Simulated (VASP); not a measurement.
GdMn2Si2:

```
Gd Mn Si
1.0
    -1.96195    1.96195    5.04033
     1.96195   -1.96195    5.04033
     1.96195    1.96195   -5.04033
Gd Mn Si
1 2 2
Direct
  0.00000 0.00000 0.00000
  0.75000 0.25000 0.50000
  0.25000 0.75000 0.50000
  0.62671 0.62671 0.00000
  0.37329 0.37329 0.00000
```

The cell is a database's computed one.

Base run:

| Property | Result |
| --- | --- |
| Program | VASP 6.6.1 |
| Functional | PBEsol |
| Potentials or basis | VASP PAW PBE potentials, release 64 (Gd, Mn_sv, Si) |
| Cutoff | 600 eV |
| k mesh | 12 × 12 × 12 |
| Occupations | fermi-dirac, width 0.05 eV |
| Spin | collinear spin, ferromagnetic start |
| Starting moments | [7.0, 3.5, 3.5, 0.0, 0.0] μB |
| Hubbard terms | Gd f U = 6.0 eV |

Its results: band gap on the k mesh none (metal or under the smearing width); pressure -1.7 GPa; net moment 10.41 μB per cell; site moments Gd +6.88; Mn +1.61; Si -0.08 μB; largest force 0.492 eV/Å.

Q: The run is repeated on the same cell with these changes: potentials or basis from VASP PAW PBE potentials, release 64 (Gd, Mn_sv, Si) to VASP PAW PBE potentials, release 64 (Gd, Mn_pv, Si); cutoff from 600 eV to 700 eV; valence electrons from 56 to 52. What comes out?

A: Band gap on the k mesh none (metal or under the smearing width); pressure -0.8 GPa; net moment 10.41 μB per cell; site moments Gd +6.88; Mn +1.69; Si -0.08 μB; largest force 0.503 eV/Å.

Caveats: the PAW data sets were made with another functional, which shifts forces and pressure a little; spin-orbit coupling is left out, which moves the levels of the heavy elements.

Run times: two timed runs behind this (inputs of 5 atoms) needed 41 min of wall time each, on one MPI rank of Intel Xeon 6975P-C (Granite Rapids). Launch command: `mpirun -np 1 vasp_std > vasp.out`. The hosts were shared, so the times are rough.
